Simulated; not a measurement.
## GaP: equation of state with PBE

The system is GaP.

```
CELL_PARAMETERS angstrom
3.84172 0.00000 0.00000
-1.92086 3.32703 0.00000
0.00000 0.00000 6.33293
ATOMIC_POSITIONS crystal
Ga 0.33333 0.66667 0.00005
Ga 0.66667 0.33333 0.50005
P 0.33333 0.66667 0.37395
P 0.66667 0.33333 0.87395
```

Measurements of this composition are mostly on another form, of space group No. 216.

- Program: an electronic-structure code
- Task: equation of state
- Functional: PBE
- Potentials or basis: SPMS NC
- Cutoff: 925 eV
- Density cutoff: 3701 eV
- k mesh: 8 × 8 × 4
- Occupations: fermi-dirac, width 0.05 eV
- Spin: no spin polarisation

```yaml
Equilibrium_volume: 20.91 Å³/atom
Bulk_modulus_at_fixed_shape_and_positions: 76 GPa
Pressure_derivative_of_the_bulk_modulus: 4.5
```

Energy against volume, from the lowest point:
```
volume (Å³/atom)  energy (meV/atom)
          19.022              48.34
          19.427              28.67
          19.831              14.53
          20.236               5.37
          20.641               0.67
          21.046               0.00
          21.450               2.94
```

All runs of the series together: 50 s on 2 threads of Arm Neoverse V1, with other jobs on the host.

Caveat: the cell was scaled at fixed shape and fractional positions, which overstates the stiffness of a crystal with free parameters, most of all of layers and chains.
